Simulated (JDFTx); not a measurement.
Crystal: SnS2 (Berndtite-2T).

```
Sn S
1.0
     3.63900    0.00000    0.00000
    -1.81950    3.15147    0.00000
     0.00000    0.00000    5.86800
Sn S
1 2
Cartesian
  0.0000 0.0000 0.0000
  1.8195 1.0505 4.4010
  0.0000 2.1010 1.4670
```

* Program: JDFTx 1.7.0 (patched build)
* Task: single point
* Functional: PBE
* Potentials or basis: PseudoDojo-SR-PBE-0.5-standard with smoothed tails
* Cutoff: 980 eV
* Density cutoff: 7837 eV
* k mesh: 8 × 8 × 5
* Occupations: fermi-dirac, width 0.05 eV
* Spin: no spin polarisation

On this cell: pressure 4.6 GPa; largest force 0.288 eV/Å; band gap on the k mesh 1.44 eV, indirect (least direct gap 1.95 eV).

The same run follows on a disturbed copy (atoms moved at random, drawn with an rms of 0.05 Å):

```
Sn S
1.0
     3.63900    0.00000    0.00000
    -1.81950    3.15147    0.00000
     0.00000    0.00000    5.86800
Sn S
1 2
Direct
  0.99016 0.98852 0.00451
  0.66031 0.33255 0.74897
  0.33613 0.66775 0.24460
```

Problem. What does the disturbed cell give?

Solution. The energy moves by +11.7 meV/atom; pressure 5.3 GPa; largest force 0.909 eV/Å; band gap on the k mesh 1.43 eV, indirect (least direct gap 1.94 eV).

Forces in eV/Å, atoms in the order of the input:
```
Sn   0.095  0.276 -0.843
S    0.046 -0.106 -0.039
S   -0.141 -0.170  0.882
```

Stress tensor (GPa, compression positive):
```
 5.46  0.13 -0.56
 0.13  5.21 -0.18
-0.56 -0.18  5.25
```

Caveats: spin-orbit coupling is left out, which moves the levels of the heavy elements; an odd mesh through Γ misses points on the zone boundary, where band edges often lie; this functional lacks dispersion, which binds the layers, so the pressure and a relaxed spacing across them are unreliable (some runs).

Of two timed runs behind this (PBE single point; inputs of 3 atoms), the shorter took 3.5 min of wall time and the longer 15 min, on one thread of Arm Neoverse V1. Launch command: `jdftx -c 1 -i SnS2.in -o SnS2.out`. The hosts were shared with other jobs.
